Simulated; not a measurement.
## ZrS: symmetry broken, then relaxed

These are results of DFT PBEsol, scalar-relativistic, plane waves, PAW, not measurements. The runs took a 420 eV cutoff, a Γ-centred 12×12×12 mesh and Gaussian smearing (0.15 eV). No spin polarisation. Energies are free energies at this smearing, counted from the undisturbed cell; pressure is positive in compression.

The undisturbed cell (relaxed at this level; it needn't be the usual structure):

```
Zr S
1.0
     0.00000    2.58308    2.58308
     2.58308    0.00000    2.58308
     2.58308    2.58308    0.00000
Zr S
1 1
Cartesian
  0.0000 0.0000 0.0000
  2.5831 2.5831 2.5831
```

The atoms are displaced (Å, in the unstrained cell):

| atom | ux | uy | uz |
| --- | --- | --- | --- |
| Zr1 | 0.003 | 0.005 | -0.003 |
| S2 | -0.003 | -0.005 | 0.003 |

The cell is strained by (-0.0366, -0.0040, 0.0406, -0.0918, -0.2050, 0.0656) (xx, yy, zz, yz, xz, xy; engineering shear). The atoms are then relaxed in that fixed cell.

Q: How much of the energy do the atoms recover?

A: The disturbance cost 106.3 meV/atom, and 106.0 meV/atom remain in the strained cell. The final space group reads P-1 (tolerance 0.05 Å).

Final structure:

```
Zr S
1.0
    -0.18014    2.45410    2.56953
     2.22370   -0.03385    2.42324
     2.57321    2.65732   -0.38336
Zr S
1 1
Direct
  0.99996 0.99997 0.00002
  0.50004 0.50003 0.49998
```

The relaxation, step by step (energy from the first step):

| step | ΔE (meV/atom) | largest force component (eV/Å) | pressure (GPa) |
| --- | --- | --- | --- |
| 1 | 0.0 | 0.084 | n/a |
| 2 | -0.3 | 0.026 | n/a |
| 3 | -0.3 | 0.000 | n/a |

Frames along the relaxation (Å, eV/Å):

```xyz
2
Lattice="-0.180 2.454 2.570 2.224 -0.034 2.423 2.573 2.657 -0.383" Properties=species:S:1:pos:R:3:forces:R:3 pbc="T T T" step=1
Zr    0.003    0.005   -0.004   -0.084   -0.064    0.019
S     2.305    2.534    2.309    0.084    0.064   -0.019
2
Lattice="-0.180 2.454 2.570 2.224 -0.034 2.423 2.573 2.657 -0.383" Properties=species:S:1:pos:R:3:forces:R:3 pbc="T T T" step=2
Zr    0.000    0.002   -0.003   -0.015   -0.026    0.010
S     2.308    2.537    2.308    0.015    0.026   -0.010
2
Lattice="-0.180 2.454 2.570 2.224 -0.034 2.423 2.573 2.657 -0.383" Properties=species:S:1:pos:R:3:forces:R:3 pbc="T T T" step=3
Zr    0.000    0.000    0.000    0.000    0.000    0.000
S     2.308    2.539    2.305    0.000    0.000    0.000
```

Cost: 3 runs of about 6 core-minutes in all, on Intel Xeon Processor @ 2.50GHz (Skylake/Cascade Lake) (shared hosts).